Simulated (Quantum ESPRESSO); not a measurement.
Crystal: Sn2Pt.

```
Pt Sn
1.0
     0.00000    3.21250    3.21250
     3.21250    0.00000    3.21250
     3.21250    3.21250    0.00000
Pt Sn
1 2
Direct
  0.00000 0.00000 0.00000
  0.75000 0.75000 0.75000
  0.25000 0.25000 0.25000
```

- Program: Quantum ESPRESSO 7.5
- Task: single point
- Functional: PBE
- Potentials or basis: SSSP 1.3 efficiency PBE
- Cutoff: 816 eV
- Density cutoff: 6531 eV
- k mesh: 7 × 7 × 7
- Occupations: fermi-dirac, width 0.05 eV
- Spin: no spin polarisation

On this cell: pressure 6.4 GPa; largest force zero by symmetry; band gap on the k mesh none (metal or under the smearing width).

The same run follows on a disturbed copy (atoms moved at random, drawn with an rms of 0.05 Å):

```
CELL_PARAMETERS angstrom
0.00000 3.21250 3.21250
3.21250 0.00000 3.21250
3.21250 3.21250 0.00000
ATOMIC_POSITIONS crystal
Pt 0.00399 0.99779 0.99208
Sn 0.74753 0.74484 0.75776
Sn 0.24811 0.24053 0.26066
```

Q: What changes?

A: The energy (extrapolated to zero smearing) moves by +5.7 meV/atom; pressure 6.6 GPa; largest force 0.515 eV/Å; band gap on the k mesh none (metal or under the smearing width).

Forces on the atoms (eV/Å):
```
Pt   0.317  0.283 -0.291
Sn  -0.162 -0.068  0.068
Sn  -0.155 -0.215  0.223
```

Stress tensor (GPa, compression positive):
```
 6.59  0.34 -0.33
 0.34  6.60 -0.03
-0.33 -0.03  6.60
```

Run times: of two timed runs behind this (PBE single point; inputs of 3 atoms), the shorter needed 70 s of wall time and the longer 7.1 min, on one thread of Arm Neoverse V1. Launch command: `OMP_NUM_THREADS=1 pw.x -in pw.in > pw.out`. The hosts were shared, so the times are rough.
